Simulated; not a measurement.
Below is the output of a Python script on the program through its Python package that makes a convergence test of the k-point mesh of MgTe, space group P6_3/mmc. Write a script that gives it. Level of theory (first run): LDA, PAW, cutoff 450 eV, 2×2×1 k-points, fixed occupations. The script varies mesh: (2, 2, 1), (3, 3, 2), (4, 4, 2), (5, 5, 3), (6, 6, 4), (8, 8, 4).

Contents of `mgte.xyz`:
```text
4
Lattice="4.21429422 0.0 0.0 -2.10714711 3.64968585 0.0 0.0 0.0 6.86211178" Properties=species:S:1:pos:R:3 pbc="T T T"
Mg    0.00000000    0.00000000    3.43105589
Mg    0.00000000    0.00000000    0.00000000
Te   -0.00000002    2.43312391    1.71552795
Te    2.10714713    1.21656194    5.14658384
```

```console
$ python mgte_kconv.py
| mesh      |   F/atom (eV) |   iterations |   k-points |
|-----------|---------------|--------------|------------|
| (2, 2, 1) |    -4364.9200 |            7 |          2 |
| (3, 3, 2) |    -4365.1622 |            6 |          6 |
| (4, 4, 2) |    -4365.2290 |            6 |          8 |
| (5, 5, 3) |    -4365.2439 |            6 |         10 |
| (6, 6, 4) |    -4365.2499 |            6 |         21 |
| (8, 8, 4) |    -4365.2518 |            6 |         30 |
(2, 2, 1): +331.84 meV/atom
(3, 3, 2): +89.67 meV/atom
(4, 4, 2): +22.86 meV/atom
(5, 5, 3): +7.87 meV/atom
(6, 6, 4): +1.88 meV/atom  (within 2 meV)
```

The script that was run (others could print the same):

Script `mgte_kconv.py`:
```python
# -*- coding: utf-8 -*-
import dft
from tabulate import tabulate

mgte = dft.Crystal.from_extxyz('mgte.xyz')

setup = mgte.calculation().occupations('Fixed').basis(450).functional('lda')

rows = []
for value in [(2, 2, 1), (3, 3, 2), (4, 4, 2), (5, 5, 3), (6, 6, 4), (8, 8, 4)]:
    summary = setup.kpoints(*value).run().report
    rows.append((value, summary['free_energy_ev'] / len(summary['lattice']['sites']), summary['n_iterations'], summary['n_kpoints']))

print(tabulate(rows, headers=['mesh', 'F/atom (eV)', 'iterations', 'k-points'], floatfmt='.4f', tablefmt='github'))

for row in rows[:-1]:
    shift = 1000 * (row[1] - rows[-1][1])
    print(f'{row[0]}: {shift:+.2f} meV/atom' + ('  (within 2 meV)' if abs(shift) < 2 else ''))
```

From 6×6×4 on it stays within 2 meV an atom of the value at 8×8×4; the first row (2×2×1) is off by 331.8 meV and the last but one by 1.88 meV. That rests on few rows after larger swings, so the series isn't shown to be converged.

This cell is a computed structure, which may not be the phase found in nature. Shifts are counted from the finest mesh, which is itself no proven limit. Wall time of the script: 5.9 s on 1 thread of Intel(R) Xeon(R) 6975P-C (Granite Rapids) (shared host), peak memory 0.46 GiB.

(A comment or docstring line of the script was reworded after the run, the code is as it ran; lines on the test bed's own set-up are left out of the output.)
